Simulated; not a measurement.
Compressing SrCoO3: a fit and a missing row

SrCoO3, Pm-3m, a = 3.829 Å. The structure is a COD entry; whether it is the stable form wasn't checked. The program: PBE, PAW, 420 eV, Γ-centred 10×10×10 mesh on 5 atoms, Gaussian smearing 0.10 eV; collinear spin, largest moment 1.8 μB. Symmetry fixes shape and atoms, so the cell is only scaled; pressure is positive in compression.

```
V (Å³/atom) P (GPa)
      9.879        ?
     10.216    18.06
     10.553    11.00
     10.890     5.04
     11.227    -0.02
     11.563    -4.28
     11.900    -7.79
     12.349   -11.50
```

Q: Take V0 = 11.227 Å³/atom, count pressures from its P0 = -0.02 GPa, fit the third-order Birch–Murnaghan form to the other rows, and predict the missing pressure.

A: With the Eulerian strain f = ½[(V0/V)^(2/3) − 1] and y = (P − P0)/[3f(1 + 2f)^(5/2)], the form is the line y = B0 + 1.5 B0 (B0′ − 4) f. Rows (f, y): 0.03247, 158.6; 0.02107, 157.2; 0.01026, 156.3; -0.00973, 153.3; -0.01903, 150.0; -0.03076, 145.8. Means f = 0.0007133, y = 153.53; Σ(Δf)² = 0.003003, ΣΔfΔy = 0.5775; the slope is their ratio. y = 153.4 + 192.3 f GPa, so B0 = 153.4 GPa and B0′ = 4 + 2 × (192.3)/(3 × 153.4) = 4.84. At V = 9.879, f = 0.04451, y = 161.96 and P = 26.75 GPa. The run gave 26.43 GPa, so the fit is 0.32 GPa too high, 0.84 % of the span of the series, against an rms of 0.08 GPa on the fitted rows. The row lies outside the fitted range. A fourth-order term fitted to the same rows gives P = 26.07 GPa at this row's volume (the line 26.75, the run 26.43), no gain.

The cell holds one magnetic atom, so it can only be ferromagnetic; an antiferromagnetic order may lie lower.

Symmetry holds off the tilts and polar distortions that many cubic perovskites undergo.

Cost: 8 runs of about 1.3 core-minutes in all, on Intel Xeon 6975P-C (Granite Rapids) (shared hosts).